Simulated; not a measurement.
# InGaP2: a stacking-fault curve

This session takes InGaP2 and sets out to slide the crystal rigidly across a (0 0 -1) plane.

Program: an electronic-structure code. Level of theory: DFT PBEsol, scalar-relativistic, plane waves, PAW. These are calculated values, not measurements.

2 further runs of the same task are left out: 2 set aside as unsound or not needed. Runs told in other sessions of the task aren't counted.

### 1 The starting structure

It takes space group R3m (No. 160, trigonal). The conventional cell has a = 3.999 Å, b = 3.999 Å, c = 19.686 Å, α = 90.00°, β = 90.00°, γ = 120.00°. In (site symmetry 3m) has 4 P at 2.49 to 2.54 Å in its first shell of neighbours. Ga (site symmetry 3m) is surrounded by 4 P at 2.35 to 2.42 Å. P (site symmetry 3m) is surrounded by 1 Ga at 2.35 Å and 3 In at 2.49 Å. P (site symmetry 3m) is surrounded by 3 Ga at 2.42 Å and 1 In at 2.54 Å.

As a file:

```xyz
12
Lattice="-1.9995 -3.4632 0.0000 1.9995 -3.4632 0.0000 0.0000 0.0000 19.6856" Properties=species:S:1:pos:R:3 pbc="T T T"
In    0.0000   -6.9265    9.8568
In    0.0000   -2.3088   16.4187
In    0.0000   -4.6176    3.2950
Ga    0.0000    0.0000    0.0013
Ga    0.0000   -2.3088    6.5631
Ga    0.0000   -4.6176   13.1250
P     0.0000   -6.9265    2.3497
P     0.0000   -2.3088    8.9116
P     0.0000   -4.6176   15.4735
P     0.0000   -6.9265   12.3992
P     0.0000   -2.3088   18.9610
P     0.0000   -4.6176    5.8373
```

It goes back to an entry of the Materials Project, which need not be the stable form.

It is built from the cell relaxed beforehand with the same method (22.72 Å³/atom).

### 2 Zero of energy

The cell is repeated 3 times, 12 atoms in all. Reference values: F = -32249.3313 eV; pressure -0.01 GPa; largest force 0.001 eV/Å; gap on the mesh 0.66 eV. It was computed beforehand with the settings of the runs below.

### 3 Setting up a stacking-fault curve

The cut lies on the cell's a–b face, a (0 0 -1) plane of area 13.85 Å², between layers 0.94 Å apart (P below, In above); the cell is 19.7 Å thick. The cut runs through bonds; the cell's widest gap between layers lies elsewhere, and sliding there would cost far less. Vector c is tilted by f times 1·a + 0·b (length 3.999 Å) with the atoms' Cartesian places fixed: one unrelaxed fault per cell.

### 4 f = 0.200

File input.yaml:

```yaml
crystal:
  lattice:
    - [-1.9994999434, -3.4632354917, 0.0]
    - [1.9994999434, -3.4632354917, 0.0]
    - [-0.3998999887, -0.6926470983, 19.6856060242]
  atoms:
    - { symbol: In, position: [0.9285374749, 1.0, 0.3573126256] }
    - { symbol: In, position: [0.1952041415, 0.3333333333, 0.6906459589] }
    - { symbol: In, position: [0.6618708082, 0.6666666667, 0.0239792923] }
    - { symbol: Ga, position: [-0.1713327899, 0.0, 0.8566639493] }
    - { symbol: Ga, position: [0.2953338768, 0.3333333333, 0.1899972826] }
    - { symbol: Ga, position: [0.5620005435, 0.6666666667, 0.5233306159] }
    - { symbol: P, position: [0.804807372, 1.0, 0.9759631402] }
    - { symbol: P, position: [0.2714740386, 0.3333333333, 0.3092964735] }
    - { symbol: P, position: [0.5381407053, 0.6666666667, 0.6426298068] }
    - { symbol: P, position: [0.902708143, 1.0, 0.486459285] }
    - { symbol: P, position: [0.1693748097, 0.3333333333, 0.8197926183] }
    - { symbol: P, position: [0.6360414763, 0.6666666667, 0.1531259516] }
basis:
  ecutwfc: 420
kpoints:
  mp_grid: { grid: [8, 8, 2] }
hamiltonian:
  xc: pbesol
scf:
  occupations: { method: gaussian, width: 0.05 }
output:
  forces: true
  stress: true
  eigenvalues: true
```

The run is started by

```console
$ dft run input.yaml --threads 2 --pin off --max-ram 5120MiB --backend cpu --events-out ev --progress --plain --runs-dir out
```

Standard output, cut to the lines that bear on the results:

```text
Warning: RAYON_NUM_THREADS=2 ignored (pool sized by the plan → 2); use --threads N
[...]
Pseudopotentials: kind: paw
Pseudopotential: In, paw, valence charge 13, recommended cutoff 420 eV (normal), In.paw
Pseudopotential: Ga, paw, valence charge 13, recommended cutoff 420 eV (normal), Ga.paw
Pseudopotential: P, paw, valence charge 5, recommended cutoff 420 eV (normal), P.paw
Functional definition: PBEsol
[...]
Crystal: 12 atoms, lattice volume = 272.635 Å³
Basis set: ecut = 420 eV, 5363 PW (Γ), exchange–correlation on 54×54×270 points (8 copies of the dense FFT grid, shifted against one another)
Bands: 66, of which v1, the nominal top of the filled ones, is band 54 counted from 1 (53 counted from 0)
Symmetry: 1 space group operations
Space group: P1 (ITA 1), of the structure as read, at distance tolerance 6.5e-5 Å
k-points: 68 of 128 (time reversal used)
[...]
SCF iter   1: F=—  HF=-32246.015577 eV  |F-HF|=—  |Δ(HF+E_count)|=         —  Δρ=5.14e-3  dr2=1.22e-1  ethr=1.77e-3  ⟨swp⟩=9.8  Hψ=23312  notcnv=0  defer=20
[...]
SCF iter   8: F=-32245.978829 eV  HF=-32245.978829 eV  |F-HF|=4.93e-8  |Δ(HF+E_count)|=   1.39e-7  Δρ=4.16e-6  dr2=5.12e-8  ethr=9.26e-11  ⟨swp⟩=12.4  Hψ=19996  notcnv=0
[...]
SCF converged after 8 iterations
Free energy (F): -32245.978829 eV
[...]
E sigma→0 (E₀):  -32245.978829 eV
Fermi energy:    7.528751 eV
[...]
--- Forces (eV/Å), atoms counted from 1 ---
  atom   1  In    -0.00081639    -0.00935909     0.02328619
  atom   2  In     0.00817855     0.00455041     0.02510301
  atom   3  In    -2.81913389    12.39629622     6.51412678
  atom   4  Ga    -0.00881152    -0.03274844     0.02473021
  atom   5  Ga    -0.02270978    -0.06347268     0.02767577
  atom   6  Ga     0.00079058    -0.00143713     0.01931714
  atom   7  P      2.81008689   -12.62986063    -6.56224531
  atom   8  P      0.00464487     0.03473835    -0.02715670
[...]
--- Stress (GPa, compression-positive) ---
       -0.489192      -2.655981      -1.690081
       -2.655980       9.772694       7.351357
       -1.690081       7.351357       3.573476
  P = ⅓ Tr σ = 4.2857 GPa (42.857 kbar)
--- Band table (eV; the first three rows and the last of 68) ---
[...]
```

It took 63 s on 2 threads of Arm Neoverse V1, shared host; peak memory 1.1 GiB.

### 5 f = 0.400

File input.yaml:

```yaml
crystal:
  lattice:
    - [-1.9994999434, -3.4632354917, 0.0]
    - [1.9994999434, -3.4632354917, 0.0]
    - [-0.7997999774, -1.3852941967, 19.6856060242]
  atoms:
    - { symbol: In, position: [0.8570749498, 1.0, 0.3573126256] }
    - { symbol: In, position: [0.0570749498, 0.3333333333, 0.6906459589] }
    - { symbol: In, position: [0.6570749498, 0.6666666667, 0.0239792923] }
    - { symbol: Ga, position: [-0.3426655797, 0.0, 0.8566639493] }
    - { symbol: Ga, position: [0.2573344203, 0.3333333333, 0.1899972826] }
    - { symbol: Ga, position: [0.4573344203, 0.6666666667, 0.5233306159] }
    - { symbol: P, position: [0.6096147439, 1.0, 0.9759631402] }
    - { symbol: P, position: [0.2096147439, 0.3333333333, 0.3092964735] }
    - { symbol: P, position: [0.4096147439, 0.6666666667, 0.6426298068] }
    - { symbol: P, position: [0.805416286, 1.0, 0.486459285] }
    - { symbol: P, position: [0.005416286, 0.3333333333, 0.8197926183] }
    - { symbol: P, position: [0.605416286, 0.6666666667, 0.1531259516] }
basis:
  ecutwfc: 420
kpoints:
  mp_grid: { grid: [8, 8, 2] }
hamiltonian:
  xc: pbesol
scf:
  occupations: { method: gaussian, width: 0.05 }
output:
  forces: true
  stress: true
  eigenvalues: true
```

The run is started by

```console
$ dft run input.yaml --threads 2 --pin off --max-ram 5120MiB --backend cpu --events-out ev --progress --plain --runs-dir out
```

Standard output, cut to the lines that bear on the results:

```text
[...]
SCF converged after 9 iterations
Free energy (F): -32234.381201 eV
[...]
E sigma→0 (E₀):  -32234.381201 eV
Fermi energy:    7.414710 eV
[...]
--- Forces (eV/Å), atoms counted from 1 ---
  atom   1  In     0.01229761    -0.01256968     0.04834916
  atom   2  In     0.00811092    -0.00438270     0.05605041
  atom   3  In   -28.30391284    32.87569647    33.44950993
  atom   4  Ga     0.07655323    -0.09071439    -0.00361835
  atom   5  Ga     0.05850421    -0.05349318     0.07068159
  atom   6  Ga     0.00243335    -0.00288692     0.04202208
  atom   7  P     28.53085316   -33.12045227   -33.54625281
  atom   8  P     -0.04026626     0.04273258    -0.05855827
[...]
--- Stress (GPa, compression-positive) ---
       12.517884     -15.041853     -16.603296
      -15.041853      16.481126      19.188528
      -16.603296      19.188528      18.749619
  P = ⅓ Tr σ = 15.9162 GPa (159.162 kbar)
--- Band table (eV; the first three rows and the last of 68) ---
[...]
```

Wall time 75 s (2 threads of Arm Neoverse V1, shared host); peak memory 1.1 GiB.

### 6 At f = 0.100

File input.yaml:

```yaml
crystal:
  lattice:
    - [-1.9994999434, -3.4632354917, 0.0]
    - [1.9994999434, -3.4632354917, 0.0]
    - [-0.1999499943, -0.3463235492, 19.6856060242]
  atoms:
    - { symbol: In, position: [0.9642687374, 1.0, 0.3573126256] }
    - { symbol: In, position: [0.2642687374, 0.3333333333, 0.6906459589] }
    - { symbol: In, position: [0.6642687374, 0.6666666667, 0.0239792923] }
    - { symbol: Ga, position: [-0.0856663949, 0.0, 0.8566639493] }
    - { symbol: Ga, position: [0.3143336051, 0.3333333333, 0.1899972826] }
    - { symbol: Ga, position: [0.6143336051, 0.6666666667, 0.5233306159] }
    - { symbol: P, position: [0.902403686, 1.0, 0.9759631402] }
    - { symbol: P, position: [0.302403686, 0.3333333333, 0.3092964735] }
    - { symbol: P, position: [0.602403686, 0.6666666667, 0.6426298068] }
    - { symbol: P, position: [0.9513540715, 1.0, 0.486459285] }
    - { symbol: P, position: [0.2513540715, 0.3333333333, 0.8197926183] }
    - { symbol: P, position: [0.6513540715, 0.6666666667, 0.1531259516] }
basis:
  ecutwfc: 420
kpoints:
  mp_grid: { grid: [8, 8, 2] }
hamiltonian:
  xc: pbesol
scf:
  occupations: { method: gaussian, width: 0.05 }
output:
  forces: true
  stress: true
  eigenvalues: true
  write_density: true
  write_potential: true
  elf: true
  volumetric_format: npy
```

The run is started by

```console
$ dft run input.yaml --threads 2 --pin off --max-ram 5120MiB --backend cpu --events-out ev --progress --plain --runs-dir out
```

Standard output, cut to the lines that bear on the results:

```text
Warning: RAYON_NUM_THREADS=2 ignored (pool sized by the plan → 2); use --threads N
[...]
Pseudopotentials: kind: paw
Pseudopotential: In, paw, valence charge 13, recommended cutoff 420 eV (normal), In.paw
Pseudopotential: Ga, paw, valence charge 13, recommended cutoff 420 eV (normal), Ga.paw
Pseudopotential: P, paw, valence charge 5, recommended cutoff 420 eV (normal), P.paw
Functional definition: PBEsol
[...]
Crystal: 12 atoms, lattice volume = 272.635 Å³
Basis set: ecut = 420 eV, 5375 PW (Γ), exchange–correlation on 54×54×270 points (8 copies of the dense FFT grid, shifted against one another)
Bands: 66, of which v1, the nominal top of the filled ones, is band 54 counted from 1 (53 counted from 0)
Symmetry: 1 space group operations
Space group: P1 (ITA 1), of the structure as read, at distance tolerance 6.5e-5 Å
k-points: 68 of 128 (time reversal used)
[...]
SCF iter   8: F=-32248.589327 eV  HF=-32248.589327 eV  |F-HF|=1.37e-8  |Δ(HF+E_count)|=   1.59e-7  Δρ=3.57e-6  dr2=3.27e-8  ethr=9.26e-11  ⟨swp⟩=17.9  Hψ=37458  notcnv=0
[...]
SCF converged after 8 iterations
Free energy (F): -32248.589327 eV
[...]
E sigma→0 (E₀):  -32248.589327 eV
Fermi energy:    7.532848 eV
[...]
--- Forces (eV/Å), atoms counted from 1 ---
  atom   1  In    -0.00173055    -0.00461590     0.00818198
  atom   2  In     0.00438826     0.00465540     0.00862195
  atom   3  In     0.24812241     4.23367348     1.34285197
  atom   4  Ga    -0.00904724    -0.01420375     0.01146931
  atom   5  Ga    -0.02084062    -0.04031483     0.00785015
  atom   6  Ga     0.00024030    -0.00033429     0.00592399
  atom   7  P     -0.28800350    -4.35465345    -1.36051735
  atom   8  P      0.00722621     0.01819113    -0.00902849
[...]
--- Stress (GPa, compression-positive) ---
       -1.026734      -0.811475       0.139588
       -0.811475       3.312341       2.508754
        0.139588       2.508754       0.693713
  P = ⅓ Tr σ = 0.9931 GPa (9.931 kbar)
--- Band table (eV; the first three rows and the last of 68) ---
[...]
```

Run time: 95 s. Hardware: 2 threads of Arm Neoverse V1, shared host; peak memory 1.1 GiB.

Density in a lattice plane of the grid's cell (edges 4.00 and 19.69 Å, at 0.000 of the third edge), which holds In and Ga and P.

Values in e/Å³, 12 rows by 6 columns:
```
0.46 0.14 0.04 0.04 0.17 0.48
3.00 0.33 0.25 0.25 0.33 3.29
0.02 0.04 0.08 0.09 0.05 0.03
0.04 0.13 0.39 0.44 0.17 0.05
0.03 0.05 0.09 0.10 0.06 0.03
0.30 0.58 0.20 0.16 0.37 0.61
0.45 0.19 0.05 0.03 0.10 0.33
5.09 0.74 0.26 0.24 0.30 2.02
0.02 0.04 0.08 0.11 0.06 0.03
0.03 0.07 0.29 0.49 0.23 0.06
0.02 0.03 0.07 0.10 0.06 0.03
0.68 0.34 0.16 0.24 0.56 0.64
```
Columns run along the first of these edges and rows up along the second, over one cell in 6 and 12 even steps from the bottom left corner. Atoms in the plane (fractional): In at (0.96, 0.36), Ga at (0.91, 0.86), P at (0.90, 0.98), P at (0.95, 0.49).

ELF in the same plane.

Values, 12 rows by 6 columns:
```
0.71 0.39 0.04 0.05 0.45 0.72
0.13 0.39 0.68 0.69 0.40 0.13
0.02 0.08 0.21 0.22 0.10 0.03
0.04 0.32 0.54 0.54 0.40 0.07
0.04 0.06 0.24 0.30 0.09 0.04
0.07 0.85 0.46 0.29 0.78 0.51
0.39 0.37 0.10 0.03 0.24 0.39
0.05 0.24 0.59 0.68 0.38 0.20
0.02 0.05 0.18 0.25 0.14 0.04
0.02 0.20 0.68 0.79 0.61 0.12
0.03 0.05 0.18 0.25 0.13 0.04
0.65 0.80 0.25 0.26 0.77 0.42
```
Columns run along the first of these edges and rows up along the second, over one cell in 6 and 12 even steps from the bottom left corner. Atoms in the plane (fractional): In at (0.96, 0.36), Ga at (0.91, 0.86), P at (0.90, 0.98), P at (0.95, 0.49).

Both are smooth fields of the valence electrons: close to the nuclei they are not physical.

Outside the cores ELF peaks at 0.91 on the P–Ga line, 0.8 Å from P; 0.90 on the P–In line, 0.9 Å from P; 0.90 in the shell around P, 0.7 Å from P.

### 7 Point f = 0.300

File input.yaml:

```yaml
crystal:
  lattice:
    - [-1.9994999434, -3.4632354917, 0.0]
    - [1.9994999434, -3.4632354917, 0.0]
    - [-0.599849983, -1.0389706475, 19.6856060242]
  atoms:
    - { symbol: In, position: [0.8928062123, 1.0, 0.3573126256] }
    - { symbol: In, position: [0.1261395457, 0.3333333333, 0.6906459589] }
    - { symbol: In, position: [0.659472879, 0.6666666667, 0.0239792923] }
    - { symbol: Ga, position: [-0.2569991848, 0.0, 0.8566639493] }
    - { symbol: Ga, position: [0.2763341486, 0.3333333333, 0.1899972826] }
    - { symbol: Ga, position: [0.5096674819, 0.6666666667, 0.5233306159] }
    - { symbol: P, position: [0.7072110579, 1.0, 0.9759631402] }
    - { symbol: P, position: [0.2405443913, 0.3333333333, 0.3092964735] }
    - { symbol: P, position: [0.4738777246, 0.6666666667, 0.6426298068] }
    - { symbol: P, position: [0.8540622145, 1.0, 0.486459285] }
    - { symbol: P, position: [0.0873955478, 0.3333333333, 0.8197926183] }
    - { symbol: P, position: [0.6207288812, 0.6666666667, 0.1531259516] }
basis:
  ecutwfc: 420
kpoints:
  mp_grid: { grid: [8, 8, 2] }
hamiltonian:
  xc: pbesol
scf:
  occupations: { method: gaussian, width: 0.05 }
output:
  forces: true
  stress: true
  eigenvalues: true
```

The run is started by

```console
$ dft run input.yaml --threads 2 --pin off --max-ram 5120MiB --backend cpu --events-out ev --progress --plain --runs-dir out
```

Standard output, cut to the lines that bear on the results:

```text
Warning: RAYON_NUM_THREADS=2 ignored (pool sized by the plan → 2); use --threads N
[...]
Pseudopotentials: kind: paw
Pseudopotential: In, paw, valence charge 13, recommended cutoff 420 eV (normal), In.paw
Pseudopotential: Ga, paw, valence charge 13, recommended cutoff 420 eV (normal), Ga.paw
Pseudopotential: P, paw, valence charge 5, recommended cutoff 420 eV (normal), P.paw
Functional definition: PBEsol
[...]
Crystal: 12 atoms, lattice volume = 272.635 Å³
Basis set: ecut = 420 eV, 5371 PW (Γ), exchange–correlation on 54×54×270 points (8 copies of the dense FFT grid, shifted against one another)
Bands: 66, of which v1, the nominal top of the filled ones, is band 54 counted from 1 (53 counted from 0)
Symmetry: 1 space group operations
Space group: P1 (ITA 1), of the structure as read, at distance tolerance 6.5e-5 Å
k-points: 68 of 128 (time reversal used)
[...]
SCF iter   8: F=-32240.861864 eV  HF=-32240.861864 eV  |F-HF|=2.95e-8  |Δ(HF+E_count)|=   4.05e-8  Δρ=5.85e-6  dr2=7.76e-8  ethr=9.26e-11  ⟨swp⟩=13.0  Hψ=21167  notcnv=0
[...]
SCF converged after 8 iterations
Free energy (F): -32240.861864 eV
[...]
E sigma→0 (E₀):  -32240.861864 eV
Fermi energy:    7.423020 eV
[...]
--- Forces (eV/Å), atoms counted from 1 ---
  atom   1  In     0.00476412    -0.01211435     0.03310285
  atom   2  In     0.00873792    -0.00056253     0.03788783
  atom   3  In   -11.71212368    24.71400003    17.84496119
  atom   4  Ga     0.01888057    -0.06653126     0.00968787
  atom   5  Ga     0.01238486    -0.06101604     0.04701812
  atom   6  Ga     0.00141264    -0.00254576     0.02799597
  atom   7  P     11.82000476   -24.98790644   -17.91295125
  atom   8  P     -0.01481084     0.04252733    -0.03941701
[...]
--- Stress (GPa, compression-positive) ---
        3.079958      -8.086917      -6.942467
       -8.086917      16.575664      14.528762
       -6.942466      14.528762       9.973824
  P = ⅓ Tr σ = 9.8765 GPa (98.765 kbar)
--- Band table (eV; the first three rows and the last of 68) ---
[...]
```

Run time: 72 s. Hardware: 2 threads of Arm Neoverse V1, shared host; peak memory 1.1 GiB.

### 8 The scan collected

Collected from the runs (energy zero: the undisturbed cell):

| f | γ (mJ/m²) | shear traction (GPa) | gap on the mesh (eV) |
| --- | --- | --- | --- |
| 0.000 | 0 | 0.0 | 0.66 |
| 0.100 | 858 | 45.0 | 0.34 |
| 0.200 | 3878 | 110.1 | 0.34 |
| 0.300 | 9798 | 182.3 | 0.54 |
| 0.400 | 17295 | 167.3 | 0.53 |

Not run, since symmetry makes them alike: 0.600 repeats 0.400, 0.800 repeats 0.200. Energy, pressure and gap are the same there.

### 9 Summary of results

| quantity | value |
| --- | --- |
| highest fault energy sampled | 17295 mJ/m² at f = 0.400 |
| largest shear traction sampled | 182.3 GPa |

In words: The highest point computed is 17295 mJ/m², at f = 0.400; the true top can lie between points. The values are for rigid blocks: relaxation normal to the plane would bring them down. The gap on the mesh stays between 0.34 and 0.66 eV. Where forces pass 15 eV/Å atoms stand far too close, the PAW spheres overlap strongly and those numbers are rough.

Spin-orbit coupling is left out, though the cell holds In; it can move the gap.
